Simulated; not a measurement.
**BAs with Co replacing B: field gradients at two levels of theory**

Cell: a supercell of BAs (zinc blende type, F-43m) built from a COD entry, with the ions relaxed around the defect (PBE).

Space group F-43m (No. 216); a = 14.3310 Å.

| site | Wyckoff | site symmetry | x | y | z |
| --- | --- | --- | --- | --- | --- |
| Co | 4a | -43m | 0.0000 | 0.0000 | 0.0000 |
| B2 | 48h | ..m | 0.1675 | 0.9993 | 0.1675 |
| B5 | 16e | .3m | 0.3332 | 0.8332 | 0.1668 |
| B9 | 16e | .3m | 0.6664 | 0.6664 | 0.3336 |
| B15 | 24f | 2.mm | 0.5000 | 0.6668 | 0.5000 |
| As28 | 16e | .3m | 0.0876 | 0.9124 | 0.0876 |
| As29 | 24g | 2.mm | 0.2500 | 0.9169 | 0.2500 |
| As33 | 48h | ..m | 0.5832 | 0.7505 | 0.4168 |
| As41 | 16e | .3m | 0.4166 | 0.5834 | 0.4166 |
| As54 | 4c | -43m | 0.7500 | 0.2500 | 0.7500 |

One atom of each set is listed; the run and its k-mesh use a cell of 54 atoms with edges of 10.13, 10.13, 10.13 Å.

First run. Computed with an electronic-structure code: DFT, PBE, plane waves and PAW, scalar-relativistic, collinear spin, 420 eV cutoff, Γ-centred 2×2×2 k-points, Fermi–Dirac smearing 0.01 eV, cell charge -1. Start moments as typed (μB): 3 on each Co, none on the rest.

```tsv
site	V_zz (10²¹ V/m²)	η	m (μB)
Co	0.00	–	0.67
B2	-0.17	0.63	0.01
B5	0.036	0.00	0.00
B9	0.044	0.00	0.00
B15	-0.040	0.78	0.00
As28	-11.19	0.00	0.01
As29	1.41	0.26	0.00
As33	0.57	0.21	0.00
As41	-0.078	0.00	0.00
```

Second run. The same atoms and settings, except that the functional is r2SCAN and the cutoff is 500 eV.

Question: Given the first result, estimate the second.

Answer: 

```csv
site,V_zz,η,change of V_zz,m (μB)
Co,0.00,–,0.00,1.68
B2,-0.24,0.56,-0.07,0.02
B5,0.042,0.00,+0.01,0.00
B9,0.044,0.00,0.00,0.00
B15,-0.040,0.86,0.00,0.00
As28,-16.30,0.00,-5.11,0.03
As29,2.00,0.75,+0.59,0.01
As33,0.68,0.24,+0.11,0.00
As41,-0.17,0.00,-0.10,0.00
```

The largest change of V_zz is on As28, from -11.19 to -16.30. In per cent, |V_zz| changes by +46 on As (all sites that start above 2). On As29, As33 V_xx and V_yy change places (or their axes turn by over 50°), so the two values of η hide a larger change. Other sites without a gradient aren't listed. The absolute magnetisation of the cell goes from 1.3 to 3.1 μB. The first run finds no gap above 0.1 eV, the second does.

The defect repeats with the cell of 54 atoms, so it feels its images: sites between two images don't show the values beside a lone defect, and zeros or small values of η there can come from the images' arrangement. A uniform background compensates the cell's charge.
For the first run: The relaxation keeps the site symmetry -43m of the start, so the impurity can't leave its site; a distortion that would localise the partly filled state isn't explored. The defect cell has no gap above 0.1 eV on its mesh, so the values can hang on the smearing and the k-mesh. The run lost most of its start moments on Co; a state with other moments may lie lower.
For the second run: The relaxation keeps the site symmetry -43m of the start, so the impurity can't leave its site; a start off the site could end lower. The program didn't check the stability of this electronic state in full, so a lower one may lie near. With a gap of 0.1 eV on this mesh, small gradients can still move by 0.1 × 10²¹ V/m² or more as the k-mesh gets denser.

Run times: of two timed runs behind this (inputs of 54 atoms), the shorter took 2.6 min of wall time and the longer 3.4 min, on 4 threads of Arm Neoverse V1. Launch command: `dft run input.yaml --threads 4 --pin off --max-ram 10240MiB --backend cpu --events-out ev --progress --plain --runs-dir out`. The hosts were shared, so the times are rough. The program was a development build.
